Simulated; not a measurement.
# I (Cmce): notebook

One crystal, I, is run at these levels: RPBE+D3(BJ), RPBE+D4, BLYP+D3(BJ), BLYP+D4; tasks: relaxation of cell and atoms.

Everything below comes from runs of the program. Logs are shortened: lines on timing, memory, paths and dates and some standing lists are left out, and cuts for length are marked.

## (1) The structure

It takes space group Cmce (No. 64, orthorhombic). Conventional cell: a = 7.270 Å, b = 4.790 Å, c = 9.793 Å, α = 90.00°, β = 90.00°, γ = 90.00°. Around I (site symmetry m) lie 1 I at 2.68 Å.

## (2) Relaxation of cell and atoms, RPBE+D3(BJ)

Contents of input.yaml:

```yaml
crystal:
  lattice:
    - [3.635035, -2.39502, 0.0]
    - [3.635035, 2.39502, 0.0]
    - [0.0, 0.0, 9.79344]
  atoms:
    - { symbol: I, position: [0.6493, 0.3507, 0.3844] }
    - { symbol: I, position: [0.1493, 0.8507, 0.1156] }
    - { symbol: I, position: [0.3507, 0.6493, 0.6156] }
    - { symbol: I, position: [0.8507, 0.1493, 0.8844] }
hamiltonian:
  xc: rpbe
  pseudopotentials: { kind: paw }
  dispersion: d3bj
kpoints:
  mp_grid: { grid: [7, 7, 3] }
scf:
  occupations: { method: fermi_dirac, width: 0.05 }
output:
  forces: true
  stress: true
relax:
  f_tol: 0.01
  max_steps: 40
  cell: { stress_tol: 0.05 }
```

Potentials or basis: built-in PAW.

Command:

```console
dft run input.yaml --threads 2 --pin off --max-ram 5632MiB --backend cpu --events-out ev --progress --plain --runs-dir out
```

What it wrote:

```text
Warning: RAYON_NUM_THREADS=2 ignored (pool sized by the plan → 2); use --threads N
Engine: dft, x86_64-unknown-linux-gnu
Pseudopotentials: kind: paw
Pseudopotential: I, paw, valence charge 17, recommended cutoff 420 eV (normal), I.paw
Functional definition: RPBE
  parameter kappa = 0.804
  parameter beta = 0.06672455060314922
  exchange = rpbe_x(kappa = kappa, mu = beta*pi^2/3)
  correlation = pbe_c(beta = beta)
Crystal: 4 atoms, lattice volume = 170.523 Å³
Basis set: ecut = 420 eV, 3337 PW (Γ), exchange–correlation on 60×60×144 points (8 copies of the dense FFT grid, shifted against one another)
Bands: 41, of which v1, the nominal top of the filled ones, is band 34 counted from 1 (33 counted from 0)
Symmetry: 8 space group operations
Space group: Cmce (ITA 64), of the structure as read, at distance tolerance 5.5e-5 Å
k-points: 32 of 147
Non-local potential: I, projectors of the file, l = 0: 2, l = 1: 2, l = 2: 2, l = 3: 2
PAW form: soft (Blöchl's): semilocal exchange-correlation on the pseudo side does not see the compensation charge
PAW frozen core: I, regenerated for the run's functional, and the local potential with it (the file was generated under x = pbe(κ = 0.804, μ = 0.2195149727645171), c = pbe(β = 0.06672455060314922))
PAW one-centre angular grid: I, 590 points (default); XC on 64 Gauss nodes
Initial density: superposition of atomic densities (neutral atoms: chi_scale 0, normalization atom), corrected by the library's trained network
Initial wavefunctions: pseudopotential atomic-orbital guess
Functional: x = rpbe, c = pbe(β = 0.06672455060314922)
SCF iter   1: F=—  HF=-30091.649764 eV  |F-HF|=—  |Δ(HF+E_count)|=         —  Δρ=2.18e-3  dr2=7.85e-3  ethr=1.77e-3  ⟨swp⟩=9.4  Hψ=6415  notcnv=0  defer=15
preconditioner: auto → Resta (q_TF=auto, 2.341 Å⁻¹)  ε∞=3.1  [insulator: Δε(μ)=1.363 eV  Ē_g=10.320 eV  σ=0.050 eV  W_gap=1.00  n_scr=36 (ndim 8)  ℏωp=15.0 eV  f_vac=0.064  D(μ)=0.00/eV (n_scr^D=0)  ε∞_Penn≈3.1]
SCF iter   2: F=—  HF=-30091.651874 eV  |F-HF|=—  |Δ(HF+E_count)|=   2.11e-3  Δρ=1.15e-3  dr2=2.66e-3  ethr=1.15e-5  ⟨swp⟩=2.1  Hψ=2766  notcnv=0  defer=36
SCF iter   3: F=—  HF=-30091.653369 eV  |F-HF|=—  |Δ(HF+E_count)|=   1.49e-3  Δρ=4.86e-4  dr2=4.77e-4  ethr=3.91e-6  ⟨swp⟩=2.0  Hψ=1588  notcnv=0  defer=36
SCF iter   4: F=—  HF=-30091.653892 eV  |F-HF|=—  |Δ(HF+E_count)|=   5.23e-4  Δρ=1.50e-4  dr2=4.44e-5  ethr=7.02e-7  ⟨swp⟩=2.0  Hψ=1716  notcnv=0  defer=37
SCF iter   5: F=—  HF=-30091.653928 eV  |F-HF|=—  |Δ(HF+E_count)|=   3.62e-5  Δρ=5.62e-5  dr2=7.49e-6  ethr=6.53e-8  ⟨swp⟩=2.0  Hψ=1716  notcnv=0  defer=37
SCF iter   6: F=—  HF=-30091.653943 eV  |F-HF|=—  |Δ(HF+E_count)|=   1.46e-5  Δρ=1.04e-5  dr2=2.65e-7  ethr=1.10e-8  ⟨swp⟩=2.1  Hψ=2341  notcnv=0  defer=37
SCF iter   7: F=-30091.653944 eV  HF=-30091.653944 eV  |F-HF|=4.90e-8  |Δ(HF+E_count)|=   5.65e-7  Δρ=3.42e-6  dr2=2.23e-8  ethr=1.47e-10  ⟨swp⟩=5.5  Hψ=4413  notcnv=0
SCF 1 converged in 7 iterations: F = -30091.653944 eV  dr2 = 2.23e-8
relax step   1: F+E_penalty+E_count = -30091.65394362 eV  Δ(F+E_penalty+E_count) = +0.000e0 eV  max|allowed force component| = 7.315e-1 eV/Å  Δτ_max = 0.0000 Å  P = -2.588 GPa  Ω = 170.523 Å³  (7 SCF iters, dr2 threshold 1.00e-7 eV, accepted)
[... 13 lines left out ...]
relax step   2: F+E_penalty+E_count = -30092.20164371 eV  Δ(F+E_penalty+E_count) = -5.477e-1 eV  max|allowed force component| = 2.871e-1 eV/Å  Δτ_max = 0.1103 Å  P = -2.584 GPa  Ω = 152.099 Å³  energy of the carried Pulay correction = +1.594e-3 eV  (6 SCF iters, dr2 threshold 4.00e-7 eV, accepted)
[... 4 lines left out ...]
relax step   8: F+E_penalty+E_count = -30093.01321449 eV  Δ(F+E_penalty+E_count) = -1.138e-3 eV  max|allowed force component| = 1.692e-2 eV/Å  Δτ_max = 0.0091 Å  P = -0.092 GPa  Ω = 109.557 Å³  energy of the carried Pulay correction = +6.079e-3 eV  (4 SCF iters, dr2 threshold 4.00e-7 eV, accepted)
[... 13 lines left out ...]
relax step  13: F+E_penalty+E_count = -30093.02224339 eV  Δ(F+E_penalty+E_count) = -4.290e-4 eV  max|allowed force component| = 3.685e-3 eV/Å  Δτ_max = 0.0025 Å  P = -0.082 GPa  Ω = 107.062 Å³  energy of the carried Pulay correction = +6.384e-3 eV  (4 SCF iters, dr2 threshold 1.49e-7 eV, accepted)
[... 8 lines left out ...]
relax step  14: F+E_penalty+E_count = -30093.02232491 eV  Δ(F+E_penalty+E_count) = -8.152e-5 eV  max|allowed force component| = 4.609e-4 eV/Å  Δτ_max = 0.0035 Å  P = -0.000 GPa  Ω = 106.878 Å³  energy of the carried Pulay correction = +6.407e-3 eV  (4 SCF iters, dr2 threshold 2.53e-8 eV, accepted)
[... 11 lines left out ...]
relax step  15: F+E_penalty+E_count = -30093.01872724 eV  Δ(F+E_penalty+E_count) = +3.598e-3 eV  max|allowed force component| = 4.711e-4 eV/Å  Δτ_max = 0.0000 Å  P = -0.015 GPa  Ω = 106.878 Å³  stress off target by 2.79e-2 GPa  SCF on the basis re-selected at this cell (its energy is not comparable with the rows above)  (6 SCF iters)
basis re-selected at this cell: Δ(F+E_penalty+E_count) = +3.598e-3 eV, ΔP = -0.015 GPa vs the last step (what re-selecting the basis moved, of the pressure what is left beyond the Pulay correction that the steps carried, after the strain that the cell walked since its last selection, with what the two solves' SCF thresholds leave and, on support functions, any second-order correction that the steps lacked; it is no measure of the basis error at this ecutwfc). The dense FFT grid was sized anew with the basis: this SCF ran on 25×25×60 points, the steps before it on 30×30×72, so part of this shift can come from that change (see relax.cell in the input reference). This SCF's stress stands 2.79e-2 GPa from its target on what of the cell is left free (relax.cell.stress_tol is 5.00e-2 GPa) and its largest allowed force component is 4.71e-4 eV/Å (relax.f_tol is 1.00e-2 eV/Å): within both
SCF converged after 6 iterations
Free energy (F): -30093.018727 eV
Harris-Foulkes:  -30093.018727 eV  (|F-HF|=1.46e-11)
Internal energy: -30093.007241 eV  (E = F + TS)
E sigma→0 (E₀):  -30093.012984 eV
Entropy (-TS):   -0.011486 eV (-2.872 meV/atom)
Fermi energy:    12.391494 eV
--- Per-component energies (eV) ---
  E_band       = -1156.206381
  E_kinetic    = 768.510939
  E_local      = -5974.078309  (includes V_loc(G=0)·N_el)
  E_nonlocal   = -372.456053
  E_hartree    = 3296.100013
  E_xc         = -519.836099
  E_vxc        = -523.551594  (∫ρ·V_xc dr)
  E_paw        = -19291.518850  (= ΣΔE_a)
  E_vpaw       = -1646.831292  (= ΣTr[D̂ρ^β])
  E_aug_tail   = -0.000099  (compensation charges beyond the density's cutoff)
  E_ewald      = -7991.354994
  E_disp       = -8.128772  (pairwise vdW)
  E_core_change = -0.245017  (= ΣΔE_core)
  E_smearing   = -0.011486  (= −TS)
  E_closure    = -0.000000  (closes the sum)
  Σ components = -30093.018727   (vs F -30093.018727, Δ=0.00e0)
--- Forces (eV/Å), atoms counted from 1 ---
  atom   1  I     -0.00000000     0.00047115    -0.00021678
  atom   2  I      0.00000000     0.00047115     0.00021678
  atom   3  I      0.00000000    -0.00047115     0.00021678
  atom   4  I     -0.00000000    -0.00047115    -0.00021678
  max |Σ_I F_I| component: 8.13e-20 eV/Å
--- Stress (GPa, compression-positive) ---
       -0.027933       0.000000      -0.000000
        0.000000      -0.001623      -0.000000
       -0.000000      -0.000000      -0.016553
  P = ⅓ Tr σ = -0.0154 GPa (-0.154 kbar)
--- Relaxed structure (14 steps of the walk, 13 accepted, 1 SCFs on fresh bases) ---
  F+E_penalty+E_count = -30093.01872724 eV   max|allowed force component| = 4.711e-4 eV/Å   (the final SCF, on the basis selected at the relaxed cell)
  cell:  # Å, volume = 106.8779 Å³
    - [2.951119673427608, -2.1239761979820173, 6.408899626104366e-17]
    - [2.951119673427608, 2.1239761979820173, 6.408899626104361e-17]
    - [1.7266731669509519e-16, -8.027126139435289e-32, 8.52553340613621]
  atoms:
    - { symbol: I, position: [0.7502913204632229, 0.24970867953677706, 0.3750013522765218] }
    - { symbol: I, position: [0.25029132046322283, 0.7497086795367771, 0.12499864772347828] }
    - { symbol: I, position: [0.24970867953677703, 0.7502913204632229, 0.6249986477234782] }
    - { symbol: I, position: [0.7497086795367771, 0.25029132046322283, 0.8750013522765218] }
```

Run time: 37 s. Hardware: 2 threads of Intel Xeon 6975P-C (Granite Rapids), shared host; peak memory 0.58 GiB.

What came out:

```yaml
Free_energy: -30093.0187 eV
Relaxed_volume: 26.72 Å³/atom
Relaxed_cell: a = 3.636 Å, b = 3.636 Å, c = 8.526 Å, α = 90.00°, β = 90.00°, γ = 71.49°
Space_group_after_relaxing_to_0.05_Å: I4/mmm (No. 139)
Energy_gained_by_relaxing: 341.2 meV/atom
Ionic_steps: 14
Pressure_after_relaxing: 0.0 GPa
```

The path:
```
step  energy change (eV)  largest force (eV/Å)  volume (Å³)
   1              0.0000                0.7874       170.52
   2             -0.5477                0.2973       152.10
   3             -0.8869                0.4601       135.16
   4             -1.2162                0.2525       123.05
   5             -1.3441                0.0795       111.17
   6             -1.3581                0.0509       109.04
   7             -1.3593                0.0173       109.56
   8             -1.3605                0.0056       108.98
   9             -1.3630                0.0100       107.96
  10             -1.3656                0.0326       105.92
  11             -1.3679                0.0022       107.46
  12             -1.3683                0.0040       107.06
  13             -1.3684                0.0005       106.88
  14             -1.3648                0.0005       106.88
```

Final structure:
```yaml
crystal:
  lattice:
    - [2.95112, -2.12398, 0.00000]
    - [2.95112, 2.12398, 0.00000]
    - [0.00000, 0.00000, 8.52553]
  atoms:
    - { symbol: I, position: [0.75029, 0.24971, 0.37500] }
    - { symbol: I, position: [0.25029, 0.74971, 0.12500] }
    - { symbol: I, position: [0.24971, 0.75029, 0.62500] }
    - { symbol: I, position: [0.74971, 0.25029, 0.87500] }
```

Caveat: the volume moved by over 15 %; the plane-wave basis is chosen anew once the cell has moved, so the energies of steps on either side of that aren't comparable; the volume moved by -37 % from the deposited cell, more than functionals usually miss; the PAW data sets come from PBE, with cores solved anew for the run's functional, which leaves a small shift of forces and pressure. The run has no spin-orbit coupling, so splittings on I are missing.

## (3) Relaxation of cell and atoms, RPBE+D4

Changes to input.yaml since step 2:

```diff
@@ -13,3 +13,3 @@
   pseudopotentials: { kind: paw }
-  dispersion: d3bj
+  dispersion: d4
 kpoints:
@@ -21,2 +21,6 @@
   stress: true
+  write_density: true
+  write_potential: true
+  elf: true
+  volumetric_format: npy
 relax:
```

Potentials or basis: built-in PAW.

Command:

```console
dft run input.yaml --threads 2 --pin off --max-ram 5632MiB --backend cpu --events-out ev --progress --plain --runs-dir out
```

Wall time 23 s (2 threads of Intel Xeon 6975P-C (Granite Rapids), shared host); peak memory 0.57 GiB.

It converged, with:

| Property | Result |
| --- | --- |
| Free energy | -30090.4226 eV |
| Relaxed volume | 37.53 Å³/atom |
| Relaxed cell | a = 4.158 Å, b = 4.158 Å, c = 9.606 Å, α = 90.00°, β = 90.00°, γ = 64.71° |
| Space group after relaxing (to 0.05 Å) | Cmce (No. 64) |
| Energy gained by relaxing | 55.0 meV/atom |
| Ionic steps | 8 |
| Pressure after relaxing | 0.0 GPa |
| Largest force after relaxing | 0.005 eV/Å |
| Band gap on the k mesh | 0.85 eV, indirect (least direct gap 1.20 eV) |

Forces on the atoms (eV/Å):
```
I    0.000  0.002 -0.005
I    0.000  0.002  0.005
I    0.000 -0.002  0.005
I    0.000 -0.002 -0.005
```

The path:
```tsv
step	energy change (eV)	largest force (eV/Å)	volume (Å³)
1	0.0000	0.9154	170.52
2	-0.1189	0.4199	152.13
3	-0.1700	0.2707	154.20
4	-0.2187	0.0238	151.54
5	-0.2201	0.0125	149.89
6	-0.2216	0.0100	149.84
7	-0.2217	0.0052	150.12
8	-0.2200	0.0053	150.12
```

Final structure:
```
I
1.0
     3.51216   -2.22490    0.00000
     3.51216    2.22490    0.00000
     0.00000    0.00000    9.60572
I
4
Direct
  0.67593 0.32407 0.37770
  0.17593 0.82407 0.12230
  0.32407 0.67593 0.62230
  0.82407 0.17593 0.87770
```

Levels at points of the mesh, in eV from the valence-band top:
| k point | band 30 | band 31 | band 32 | band 33 | band 34 | band 35 | band 36 | band 37 | band 38 | band 39 |
| --- | --- | --- | --- | --- | --- | --- | --- | --- | --- | --- |
| (0.00, 0.00, 0.00) | -1.05 | -0.83 | -0.75 | -0.23 | 0.00 | 1.23 | 1.99 | 4.84 | 5.78 | 6.00 |

Caveat: odd divisions of the mesh miss points on the zone boundary, where band edges often lie, so the gap on the mesh can be too wide; the plane-wave basis is chosen anew once the cell has moved, so the energies of steps on either side of that aren't comparable; spin-orbit coupling is left out, which moves the levels of the heavy elements; the volume moved by -12 % from the deposited cell, more than functionals usually miss; the PAW data sets come from PBE, with cores solved anew for the run's functional, which leaves a small shift of forces and pressure. A k mesh can miss the band edges.

## (4) Relaxation of cell and atoms, BLYP+D3(BJ)

Changes to input.yaml since step 3:

```diff
@@ -11,5 +11,5 @@
 hamiltonian:
-  xc: rpbe
+  xc: blyp
   pseudopotentials: { kind: paw }
-  dispersion: d4
+  dispersion: d3bj
 kpoints:
```

Command:

```console
dft run input.yaml --threads 2 --pin off --max-ram 5632MiB --backend cpu --events-out ev --progress --plain --runs-dir out
```

Wall time 25 s (2 threads of Intel Xeon 6975P-C (Granite Rapids), shared host); peak memory 0.59 GiB.

The run converged. Its results:

* Free energy: -30125.3787 eV
* Relaxed volume: 39.34 Å³/atom
* Relaxed cell: a = 4.236 Å, b = 4.236 Å, c = 9.649 Å, α = 90.00°, β = 90.00°, γ = 65.34°
* Space group after relaxing (to 0.05 Å): Cmce (No. 64)
* Energy gained by relaxing: 56.1 meV/atom
* Ionic steps: 8
* Pressure after relaxing: 0.0 GPa
* Band gap on the k mesh: 0.83 eV, indirect (least direct gap 1.16 eV)

Step by step:
| step | energy change (eV) | largest force (eV/Å) | volume (Å³) |
| --- | --- | --- | --- |
| 1 | 0.0000 | 1.1371 | 170.52 |
| 2 | -0.1090 | 0.4743 | 151.03 |
| 3 | -0.1528 | 0.3432 | 159.27 |
| 4 | -0.2238 | 0.0392 | 159.02 |
| 5 | -0.2260 | 0.0105 | 156.99 |
| 6 | -0.2262 | 0.0051 | 157.37 |
| 7 | -0.2263 | 0.0003 | 157.37 |
| 8 | -0.2244 | 0.0003 | 157.37 |

Final structure:
```xyz
4
Lattice="3.5661 -2.2867 0.0000 3.5661 2.2867 0.0000 0.0000 0.0000 9.6493" Properties=species:S:1:pos:R:3 pbc="T T T"
I     3.5661   -0.7984    3.6443
I     3.5661    1.4882    1.1803
I     3.5661    0.7984    6.0050
I     3.5661   -1.4882    8.4690
```

Levels at points of the mesh, in eV from the valence-band top:
```
           k point  band 32  band 33  band 34  band 35  band 36  band 37
(0.00, 0.00, 0.00)    -0.73    -0.22    -0.04     1.16     1.82     5.07
```

Caveat: odd divisions of the mesh miss points on the zone boundary, where band edges often lie, so the gap on the mesh can be too wide; the plane-wave basis is chosen anew once the cell has moved, so the energies of steps on either side of that aren't comparable; spin-orbit coupling is left out, which moves the levels of the heavy elements; the PAW data sets come from PBE, with cores solved anew for the run's functional, which leaves a small shift of forces and pressure. A hybrid or GW would open this gap; BLYP tends to underestimate it.

## (5) Relaxation of cell and atoms, BLYP+D4

Changes to input.yaml since step 4:

```diff
@@ -13,3 +13,3 @@
   pseudopotentials: { kind: paw }
-  dispersion: d3bj
+  dispersion: d4
 kpoints:
```

Command:

```console
dft run input.yaml --threads 2 --pin off --max-ram 5632MiB --backend cpu --events-out ev --progress --plain --runs-dir out
```

Wall time 20 s (2 threads of Intel Xeon 6975P-C (Granite Rapids), shared host); peak memory 0.58 GiB.

The run converged. Its results:

```
Free energy                            : -30125.0957 eV
Relaxed volume                         : 40.38 Å³/atom
Relaxed cell                           : a = 4.290 Å, b = 4.290 Å, c = 9.693 Å, α = 90.00°, β = 90.00°, γ = 64.88°
Space group after relaxing (to 0.05 Å) : Cmce (No. 64)
Energy gained by relaxing              : 49.2 meV/atom
Ionic steps                            : 7
Pressure after relaxing                : 0.0 GPa
Band gap on the k mesh                 : 0.87 eV, indirect (least direct gap 1.15 eV)
```

The path:
```
step  energy change (eV)  largest force (eV/Å)  volume (Å³)
   1              0.0000                1.1350       170.52
   2             -0.1287                0.3484       156.77
   3             -0.1637                0.2343       162.21
   4             -0.1967                0.0202       162.56
   5             -0.1980                0.0046       161.25
   6             -0.1984                0.0016       161.50
   7             -0.1970                0.0016       161.50
```

Final structure:
```yaml
crystal:
  lattice:
    - [3.62038, -2.30112, 0.00000]
    - [3.62038, 2.30112, 0.00000]
    - [0.00000, 0.00000, 9.69295]
  atoms:
    - { symbol: I, position: [0.67234, 0.32766, 0.37781] }
    - { symbol: I, position: [0.17234, 0.82766, 0.12219] }
    - { symbol: I, position: [0.32766, 0.67234, 0.62219] }
    - { symbol: I, position: [0.82766, 0.17234, 0.87781] }
```

Levels at points of the mesh, in eV from the valence-band top:
| k point | band 32 | band 33 | band 34 | band 35 | band 36 | band 37 |
| --- | --- | --- | --- | --- | --- | --- |
| (0.00, 0.00, 0.00) | -0.71 | -0.22 | -0.01 | 1.15 | 1.81 | 5.16 |

Caveat: odd divisions of the mesh miss points on the zone boundary, where band edges often lie, so the gap on the mesh can be too wide; the plane-wave basis is chosen anew once the cell has moved, so the energies of steps on either side of that aren't comparable; spin-orbit coupling is left out, which moves the levels of the heavy elements; the PAW data sets come from PBE, with cores solved anew for the run's functional, which leaves a small shift of forces and pressure. A k mesh can miss the band edges.

## (6) Overview

```tsv
level	gap on the mesh (eV)	pressure (GPa)	relaxed volume (Å³/atom)
RPBE+D3(BJ)	-	0.0	26.72
RPBE+D4	0.85	0.0	37.53
BLYP+D3(BJ)	0.83	0.0	39.34
BLYP+D4	0.87	0.0	40.38
```

Alike in all rows: task relaxation of cell and atoms; potentials or basis built-in PAW; no spin polarisation; cell relaxed; k mesh 7 × 7 × 3; cutoff (eV) 420; smearing fermi-dirac 0.05 eV.

Caveats: the plane-wave basis is chosen anew once the cell has moved, so the energies of steps on either side of that aren't comparable; the PAW data sets come from PBE, with cores solved anew for the run's functional, which leaves a small shift of forces and pressure; odd divisions of the mesh miss points on the zone boundary, where band edges often lie, so the gap on the mesh can be too wide (some runs); spin-orbit coupling is left out, which moves the levels of the heavy elements (some runs); the volume moved by over 15 % (some runs); the volume moved by -37 % from the deposited cell, more than functionals usually miss (some runs); the volume moved by -12 % from the deposited cell, more than functionals usually miss (some runs).

Absolute energies hang on the potentials; compare differences alone.
